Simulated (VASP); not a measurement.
# Al2O3 (R3m) in VASP: further runs

The runs below take Al2O3 through single point, with LDA.

All numbers are computed with VASP 6.6.1; they aren't measurements. Logs are shortened: lines on timing, memory, paths and dates and some standing lists are left out, and cuts for length are marked.

**1. The cell of the first run**

It takes space group R3m (No. 160, trigonal). Conventional cell: a = 2.762 Å, b = 2.762 Å, c = 16.608 Å, α = 90.00°, β = 90.00°, γ = 120.00°. Al (site symmetry 3m) has 6 O at 1.82 to 1.84 Å as nearest neighbours. Al (site symmetry 3m) has 3 O at 1.59 Å as nearest neighbours. Around O (site symmetry 3m) lie 3 Al at 1.59 Å. O (site symmetry 3m) has 4 Al at 1.84 to 1.85 Å as nearest neighbours. O (site symmetry 3m) is surrounded by 4 Al at 1.82 to 1.88 Å.

Measurements of this composition are mostly on another form, of space group No. 167.

**2. Single point, LDA (strain -0.080 along x and y, -0.040 along z, atoms carried along)**

The input, INCAR:

```
PREC     = Accurate       # precision mode
ENCUT    = 520            # plane-wave cutoff, eV
EDIFF    = 1E-7           # SCF threshold, eV
ISMEAR   = 0              # smearing method
SIGMA    = 0.05           # smearing width, eV
LREAL    = F              # projectors in reciprocal space
LASPH    = T              # aspherical terms in the spheres
NELM     = 100            # most SCF steps
ALGO     = Normal         # electronic algorithm
ISIF     = 2              # what is computed and relaxed
LWAVE    = F              # write WAVECAR
LCHARG   = F              # write CHGCAR
NBANDS   = 20             # bands
```

The input, KPOINTS:

```
Automatic mesh
0
Gamma
  9 9 9
```

The input, POSCAR:

```
Al2O3
1.0
    1.3807757882      0.7971912730      5.5360452288
   -1.3807757882      0.7971912730      5.5360452288
    0.0000000000     -1.5943825460      5.5360452288
Al O
2 3
Direct
    0.8070612800      0.8070612800      0.8070612800
    0.3067396100      0.3067396100      0.3067396100
    0.9718274100      0.9718274100      0.9718274100
    0.4178758700      0.4178758700      0.4178758700
    0.1934948100      0.1934948100      0.1934948100
```

Potentials or basis: VASP PAW LDA potentials, release 64 (Al, O).

Launch:

```bash
cat potpaw_LDA.64/Al/POTCAR potpaw_LDA.64/O/POTCAR > POTCAR
mpirun -np 1 vasp_std > vasp.out
```

OUTCAR:

```text
PREC = Accurate
   ENCUT = 520
   EDIFF = 1E-7
   ISMEAR = 0
   LREAL = F
   LASPH = T
   NELM = 100
   ISIF = 2

 ion  position               nearest neighbor table
   1  0.807  0.807  0.807-   5 1.82   5 1.82   5 1.82   4 1.84   4 1.84   4 1.84   2 3.19   2 3.19
                             2 3.19   2 3.20   2 3.20   2 3.20
   2  0.307  0.307  0.307-   3 1.59   3 1.59   3 1.59   4 1.85   5 1.88   1 3.19   1 3.19   1 3.19
                             1 3.20   1 3.20   1 3.20
   3  0.972  0.972  0.972-   2 1.59   2 1.59   2 1.59
   4  0.418  0.418  0.418-   1 1.84   1 1.84   1 1.84   2 1.85
   5  0.193  0.193  0.193-   1 1.82   1 1.82   1 1.82   2 1.88

  LATTYP: Found a trigonal (rhomboedric) cell.
 ALAT       =     5.7610634850
 COS(alpha) =     0.8851129707

  Lattice vectors:

 A1 = (   1.3807757882,   0.7971912730,   5.5360452288)
 A2 = (  -1.3807757882,   0.7971912730,   5.5360452288)
 A3 = (   0.0000000000,  -1.5943825460,   5.5360452288)

Analysis of symmetry for initial positions (statically):
=====================================================================
 Subroutine PRICEL returns:
 Original cell was already a primitive cell.

 Routine SETGRP: Setting up the symmetry group for a
 trigonal (rhombohedral) supercell.

 Subroutine GETGRP returns: Found  6 space group operations
 (whereof  6 operations were pure point group operations)
 out of a pool of 12 trial point group operations.

The static configuration has the point symmetry C_3v.

Analysis of symmetry for dynamics (positions and initial velocities):
=====================================================================
 Subroutine PRICEL returns:
 Original cell was already a primitive cell.

 Routine SETGRP: Setting up the symmetry group for a
 trigonal (rhombohedral) supercell.

 Subroutine GETGRP returns: Found  6 space group operations
 (whereof  6 operations were pure point group operations)
 out of a pool of 12 trial point group operations.

The dynamic configuration has the point symmetry C_3v.

 Subroutine INISYM returns: Found  6 space group operations
 (whereof  6 operations are pure point group operations),
 and found     1 'primitive' translations

----------------------------------------------------------------------------------------

                                     Primitive cell

  volume of cell :      36.5626

  direct lattice vectors                    reciprocal lattice vectors
     1.380775788  0.797191273  5.536045229     0.362115272  0.209067350  0.060211454
    -1.380775788  0.797191273  5.536045229    -0.362115272  0.209067350  0.060211454
     0.000000000 -1.594382546  5.536045229     0.000000000 -0.418134699  0.060211454

  length of vectors
     5.761063485  5.761063485  5.761063485     0.422447684  0.422447684  0.422447684

  position of ions in fractional coordinates (direct lattice)
     0.807061280  0.807061280  0.807061280
     0.306739610  0.306739610  0.306739610
     0.971827410  0.971827410  0.971827410
     0.417875870  0.417875870  0.417875870
     0.193494810  0.193494810  0.193494810

  ion indices of the primitive-cell ions
   primitive index   ion index
                 1           1
                 2           2
                 3           3
                 4           4
                 5           5

----------------------------------------------------------------------------------------

 KPOINTS: Automatic mesh

Automatic generation of k-mesh.
 Grid dimensions read from file:
 generate k-points for:    9    9    9

 Generating k-lattice:

  Cartesian coordinates                     Fractional coordinates (reciprocal lattice)
     0.040235030  0.023229706  0.006690162     0.111111111 -0.000000000  0.000000000
    -0.040235030  0.023229706  0.006690162    -0.000000000  0.111111111  0.000000000
     0.000000000 -0.046459411  0.006690162     0.000000000  0.000000000  0.111111111

  Length of vectors
     0.046938632  0.046938632  0.046938632

  Shift w.r.t. Gamma in fractional coordinates (k-lattice)
     0.000000000  0.000000000  0.000000000

 Subroutine IBZKPT returns following result:
 ===========================================

 Found     85 irreducible k-points:

 Following reciprocal coordinates:
            Coordinates               Weight
  0.000000  0.000000  0.000000      1.000000
  0.111111 -0.000000  0.000000      6.000000
  0.222222  0.000000  0.000000      6.000000
  0.333333 -0.000000 -0.000000      6.000000
  0.444444  0.000000  0.000000      6.000000
  0.111111  0.111111 -0.000000      6.000000
[... 16 lines left out ...]
 -0.333333  0.333333  0.000000      6.000000
  0.444444  0.444444  0.000000      6.000000
 [... further k-points ...]
   k-points           NKPTS =     85   k-points in BZ     NKDIM =     85   number of bands    NBANDS=     20
   number of dos      NEDOS =    301   number of ions     NIONS =      5
   total plane-waves  NPLWV = 110592
   dimension x,y,z NGX =    48 NGY =   48 NGZ =   48
[... 35 lines left out ...]
  volume/ion in A,a.u.               =       7.31        49.35
  Fermi-wavevector in a.u.,A,eV,Ry     =   1.422765  2.688635 27.541717  2.024259
  Thomas-Fermi vector in A             =   2.543434
   LORBIT       =      0    0 simple, 1 ext, 2 COOP (PROOUT), +10 PAW based schemes
   GGA     = CA    functional components
   LHFCALC =     F    Hartree Fock is set to
   AEXX    =    0.0000 exact exchange contribution
   IVDW    =     0    specifies the selected vdW correction
   LEPSILON=     F    determine dielectric tensor
   LRPA    =     F    only Hartree local field effects (RPA)
 non-spin polarized calculation
 Gauss-broadening in eV      SIGMA  =   0.05
  energy-cutoff  :      520.00
  volume of cell :       36.56
 maximum number of plane-waves:       995
 NGX is ok and might be reduce to    48
   NGX = 21   NGY = 21   NGZ = 21

 number of electron      24.0000000 magnetization

 Free energy of the ion-electron system (eV)
  ---------------------------------------------------
  ext. energy  EPLUGINS =         0.00000000
  ---------------------------------------------------
  free energy    TOTEN  =       -39.32665800 eV

  energy without entropy =      -39.32665800  energy(sigma->0) =      -39.32665800

 E-fermi :   8.8210     XC(G=0): -12.8716

 val. band max:        8.5760611231   @ k =   0.0000   0.0000   0.0000
 cond. band min:      14.9516476874   @ k =   0.0000   0.0000   0.0000
 fundamental gap:      6.3755865643
 Fermi energy:         8.8209816846

 k-point     1 :       0.0000    0.0000    0.0000
  band No.  band energies     occupation
      1     -12.8404      2.00000
      2     -10.6276      2.00000
      3      -9.0440      2.00000
      4       2.6873      2.00000
      5       2.9464      2.00000
      6       3.8385      2.00000
[... 12 lines left out ...]
     19      24.7363      0.00000
     20      24.7363      0.00000

 k-point     2 :       0.1111   -0.0000    0.0000
  band No.  band energies     occupation
      1     -12.6588      2.00000
      2     -10.5106      2.00000
      3      -8.9434      2.00000
      4       2.3027      2.00000
      5       2.8696      2.00000
      6       3.7677      2.00000
[... 12 lines left out ...]
     19      24.2473      0.00000
     20      25.2430      0.00000

 k-point     3 :       0.2222    0.0000    0.0000
  band No.  band energies     occupation
      1     -12.1545      2.00000
      2     -10.1897      2.00000
      3      -8.7080      2.00000
      4       1.4397      2.00000
      5       2.4035      2.00000
      6       3.5950      2.00000
[... 12 lines left out ...]
     19      24.5657      0.00000
     20      24.5904      0.00000

 k-point     4 :       0.3333   -0.0000   -0.0000
  band No.  band energies     occupation
      1     -11.4707      2.00000
      2      -9.7529      2.00000
      3      -8.5252      2.00000
      4       0.4247      2.00000
      5       1.8405      2.00000
      6       3.1338      2.00000
[... 429 lines left out ...]
 k-point    23 :      -0.3333    0.3333    0.0000
  band No.  band energies     occupation
      1     -10.5716      2.00000
      2      -8.8731      2.00000
      3      -8.7351      2.00000
      4       0.5627      2.00000
      5       1.0568      2.00000
      6       2.1635      2.00000
[... 12 lines left out ...]
     19      24.8047      0.00000
     20      25.1646      0.00000

 k-point    24 :       0.4444    0.4444    0.0000
  band No.  band energies     occupation
      1     -10.8905      2.00000
      2      -9.4181      2.00000
      3      -8.5443      2.00000
      4      -0.1277      2.00000
      5       1.2217      2.00000
      6       2.5313      2.00000
[... 12 lines left out ...]
     19      24.6905      0.00000
     20      25.9170      0.00000

 [... further k-points ...]

------------------------ aborting loop because EDIFF is reached ----------------------------------------

  FORCE on cell =-STRESS in cart. coord.  units (eV):
  Direction    XX          YY          ZZ          XY          YZ          ZX
  --------------------------------------------------------------------------------------
  -------------------------------------------------------------------------------------
  Total       19.5941840     19.5941840      9.9102912      0.0000000      0.0000000     -0.0000000
  in kB      858.6203680    858.6203680    434.2705920      0.0000000      0.0000000     -0.0000000
  external PRESSURE =     717.1704427 kB  Pullay stress =       0.0000000 kB

 VOLUME and BASIS-vectors are now :
 -----------------------------------------------------------------------------
  energy-cutoff  :      520.00
  volume of cell :       36.56
      direct lattice vectors                 reciprocal lattice vectors
     1.380775788  0.797191273  5.536045229     0.362115272  0.209067350  0.060211454
    -1.380775788  0.797191273  5.536045229    -0.362115272  0.209067350  0.060211454
     0.000000000 -1.594382546  5.536045229     0.000000000 -0.418134699  0.060211454

 POSITION                                       TOTAL-FORCE (eV/Angst)
 -----------------------------------------------------------------------------------
      0.00000      0.00000     13.40378         0.000000     -0.000000     -0.280408
      0.00000      0.00000      5.09437         0.000000     -0.000000      0.096004
      0.00000      0.00000     16.14024         0.000000     -0.000000     -0.081421
      0.00000      0.00000      6.94014         0.000000      0.000000     -0.947470
      0.00000      0.00000      3.21359         0.000000      0.000000      1.213294
 -----------------------------------------------------------------------------------
    total drift:                                0.000000     -0.000000     -0.000040

  FREE ENERGIE OF THE ION-ELECTRON SYSTEM (eV)
  ---------------------------------------------------
  free  energy   TOTEN  =       -39.3266579995 eV

  energy  without entropy=      -39.3266579995  energy(sigma->0) =      -39.32665800
```

Run time: 4 min. Hardware: 1 thread of Intel Xeon Platinum 8488C (Sapphire Rapids), shared host; peak memory 0.26 GiB.

What came out:

* Free energy: -39.3267 eV
* Pressure: 71.7 GPa
* Largest force: 1.213 eV/Å
* Band gap on the k mesh: 6.38 eV, direct

Forces in eV/Å, atoms in the order of the input:
```
Al   0.000  0.000 -0.280
Al   0.000  0.000  0.096
O    0.000  0.000 -0.081
O    0.000  0.000 -0.947
O    0.000  0.000  1.213
```

Stress tensor (GPa, compression positive):
```
85.86  0.00  0.00
 0.00 85.86  0.00
 0.00  0.00 43.43
```

Levels at points of the mesh, in eV from the valence-band top:
| k point | band 8 | band 9 | band 10 | band 11 | band 12 | band 13 | band 14 | band 15 | band 16 | band 17 |
| --- | --- | --- | --- | --- | --- | --- | --- | --- | --- | --- |
| (0.00, 0.00, 0.00) | -2.26 | -2.26 | -1.06 | -1.06 | 0.00 | 6.38 | 8.99 | 9.73 | 14.33 | 14.33 |

Caveat: the cell as given lies far from equilibrium; so large a pressure means that the cell lies far from this level's equilibrium, or that cutoff or potentials fall short; an odd mesh through Γ misses points on the zone boundary, where band edges often lie; forces of over 1 eV/Å show positions far from the minimum, so gaps and moduli don't describe the material at rest.

**3. Single point, LDA (strain +0.080 along x and y, -0.080 along z, atoms carried along)**

The input, INCAR:

```
PREC = Accurate ; ENCUT = 520
EDIFF = 1E-7 ; ISMEAR = 0
SIGMA = 0.05 ; LREAL = F
LASPH = T ; NELM = 100
ALGO = Normal ; ISIF = 2
LWAVE = F ; LCHARG = F
NBANDS = 20
```

KPOINTS is that of step 2.

Changes to POSCAR since step 2:

```diff
@@ -2,5 +2,5 @@
 1.0
-    1.3807757882      0.7971912730      5.5360452288
-   -1.3807757882      0.7971912730      5.5360452288
-    0.0000000000     -1.5943825460      5.5360452288
+    1.6209107078      0.9358332335      5.3053766776
+   -1.6209107078      0.9358332335      5.3053766776
+    0.0000000000     -1.8716664670      5.3053766776
 Al O
```

Potentials or basis: VASP PAW LDA potentials, release 64 (Al, O).

Launch:

```bash
cat potpaw_LDA.64/Al/POTCAR potpaw_LDA.64/O/POTCAR > POTCAR
mpirun -np 1 vasp_std > vasp.out
```

Run time: 2.7 min. Hardware: 1 thread of Intel Xeon Platinum 8488C (Sapphire Rapids), shared host; peak memory 0.23 GiB.

The run converged. Its results:

```
Free energy            : -40.0071 eV
Pressure               : -15.6 GPa
Largest force          : 1.352 eV/Å
Band gap on the k mesh : 3.04 eV, direct
```

Forces on the atoms (eV/Å):
```
Al   0.000  0.000  0.778
Al   0.000  0.000 -0.534
O    0.000  0.000 -0.242
O    0.000  0.000  1.351
O    0.000  0.000 -1.352
```

Stress tensor (GPa, compression positive):
```
-30.26   0.00   0.00
  0.00 -30.26   0.00
  0.00   0.00  13.67
```

Levels at points of the mesh, in eV from the valence-band top:
| k point | band 9 | band 10 | band 11 | band 12 | band 13 | band 14 | band 15 | band 16 |
| --- | --- | --- | --- | --- | --- | --- | --- | --- |
| (0.00, 0.00, 0.00) | -2.48 | -1.35 | -1.35 | 0.00 | 3.04 | 6.98 | 7.18 | 10.62 |

Caveat: so large a pressure means that the cell lies far from this level's equilibrium, or that cutoff or potentials fall short; an odd mesh through Γ misses points on the zone boundary, where band edges often lie; forces of over 1 eV/Å show positions far from the minimum, so gaps and moduli don't describe the material at rest.

**4. Single point, LDA (strain -0.080 along x and y, -0.080 along z, atoms carried along)**

The input, INCAR:

```
SYSTEM = Al2O3
PREC     = Accurate       ! precision mode
ENCUT    = 520            ! plane-wave cutoff, eV
EDIFF    = 1E-7           ! SCF threshold, eV
ISMEAR   = 0              ! smearing method
SIGMA    = 0.05           ! smearing width, eV
LREAL    = .False.        ! projectors in reciprocal space
LASPH    = .True.         ! aspherical terms in the spheres
NELM     = 100            ! most SCF steps
ALGO     = Normal         ! electronic algorithm
ISIF     = 2              ! what is computed and relaxed
LWAVE    = .False.        ! write WAVECAR
LCHARG   = .False.        ! write CHGCAR
NBANDS   = 20             ! bands
```

The input, KPOINTS:

```
Automatic mesh
0
Gamma
  9 9 9
  0 0 0
```

Changes to POSCAR since step 3:

```diff
@@ -2,5 +2,5 @@
 1.0
-    1.6209107078      0.9358332335      5.3053766776
-   -1.6209107078      0.9358332335      5.3053766776
-    0.0000000000     -1.8716664670      5.3053766776
+    1.3807757882      0.7971912730      5.3053766776
+   -1.3807757882      0.7971912730      5.3053766776
+    0.0000000000     -1.5943825460      5.3053766776
 Al O
```

Launch:

```bash
cat potpaw_LDA.64/Al/POTCAR potpaw_LDA.64/O/POTCAR > POTCAR
mpirun -np 1 vasp_std > vasp.out
```

Wall time 3 min (1 thread of Intel Xeon Platinum 8488C (Sapphire Rapids), shared host); peak memory 0.22 GiB.

It converged, with:

```
Free energy            : -38.7486 eV
Pressure               : 91.4 GPa
Largest force          : 0.900 eV/Å
Band gap on the k mesh : 6.56 eV, direct
```

Forces in eV/Å, atoms in the order of the input:
```
Al   0.000  0.000 -0.125
Al   0.000  0.000 -0.116
O    0.000  0.000 -0.071
O    0.000  0.000 -0.588
O    0.000  0.000  0.900
```

Stress tensor (GPa, compression positive):
```
97.73  0.00  0.00
 0.00 97.73  0.00
 0.00  0.00 78.88
```

Levels at points of the mesh, in eV from the valence-band top:
| k point | band 9 | band 10 | band 11 | band 12 | band 13 | band 14 | band 15 | band 16 |
| --- | --- | --- | --- | --- | --- | --- | --- | --- |
| (0.00, 0.00, 0.00) | -2.80 | -1.43 | -1.43 | 0.00 | 6.56 | 8.89 | 9.93 | 14.25 |

Caveat: the cell as given lies far from equilibrium; so large a pressure means that the cell lies far from this level's equilibrium, or that cutoff or potentials fall short; an odd mesh through Γ misses points on the zone boundary, where band edges often lie.

**5. Single point, LDA (strain +0.080 along x and y, +0.000 along z, atoms carried along)**

The input, INCAR:

```
SYSTEM = Al2O3
ALGO = Normal
EDIFF = 1E-7
ENCUT = 520
ISIF = 2
ISMEAR = 0
LASPH = .True.
LCHARG = .False.
LREAL = .False.
LWAVE = .False.
NBANDS = 20
NELM = 100
PREC = Accurate
SIGMA = 0.05
```

The input, KPOINTS:

```
k-points
0
Gamma
  9 9 9
  0 0 0
```

Changes to POSCAR since step 4:

```diff
@@ -2,5 +2,5 @@
 1.0
-    1.3807757882      0.7971912730      5.3053766776
-   -1.3807757882      0.7971912730      5.3053766776
-    0.0000000000     -1.5943825460      5.3053766776
+    1.6209107078      0.9358332335      5.7667137800
+   -1.6209107078      0.9358332335      5.7667137800
+    0.0000000000     -1.8716664670      5.7667137800
 Al O
```

Launch:

```bash
cat potpaw_LDA.64/Al/POTCAR potpaw_LDA.64/O/POTCAR > POTCAR
mpirun -np 1 vasp_std > vasp.out
```

Run time: 4.1 min. Hardware: 1 thread of Intel Xeon Platinum 8488C (Sapphire Rapids), shared host; peak memory 0.27 GiB.

Results (log left out):

- Free energy: -39.9462 eV
- Pressure: -29.0 GPa
- Largest force: 0.423 eV/Å
- Band gap on the k mesh: 2.68 eV, direct

Forces on the atoms (eV/Å):
```
Al   0.000  0.000  0.311
Al   0.000  0.000 -0.137
O    0.000  0.000 -0.066
O    0.000  0.000  0.315
O    0.000  0.000 -0.423
```

Stress tensor (GPa, compression positive):
```
-35.69   0.00   0.00
  0.00 -35.69   0.00
  0.00   0.00 -15.71
```

Levels at points of the mesh, in eV from the valence-band top:
| k point | band 9 | band 10 | band 11 | band 12 | band 13 | band 14 | band 15 | band 16 |
| --- | --- | --- | --- | --- | --- | --- | --- | --- |
| (0.00, 0.00, 0.00) | -1.94 | -1.15 | -1.15 | 0.00 | 2.68 | 6.31 | 6.57 | 10.60 |

Caveat: so large a pressure means that the cell lies far from this level's equilibrium, or that cutoff or potentials fall short; an odd mesh through Γ misses points on the zone boundary, where band edges often lie.

**6. Summary**

| cell | gap on the mesh (eV) | pressure (GPa) | largest force (eV/Å) |
| --- | --- | --- | --- |
| strain -0.080 along x and y, -0.040 along z, atoms carried along | 6.38 | 71.7 | 1.21 |
| strain +0.080 along x and y, -0.080 along z, atoms carried along | 3.04 | -15.6 | 1.35 |
| strain -0.080 along x and y, -0.080 along z, atoms carried along | 6.56 | 91.4 | 0.90 |
| strain +0.080 along x and y, +0.000 along z, atoms carried along | 2.68 | -29.0 | 0.42 |

Alike in all rows: task single point; level LDA; potentials or basis VASP PAW LDA potentials, release 64 (Al, O); no spin polarisation; k mesh 9 × 9 × 9; cutoff (eV) 520; smearing gaussian 0.05 eV.

Caveats: so large a pressure means that the cell lies far from this level's equilibrium, or that cutoff or potentials fall short; an odd mesh through Γ misses points on the zone boundary, where band edges often lie; the cell as given lies far from equilibrium (some runs); forces of over 1 eV/Å show positions far from the minimum, so gaps and moduli don't describe the material at rest (some runs).

Absolute energies hang on the potentials; compare differences alone.
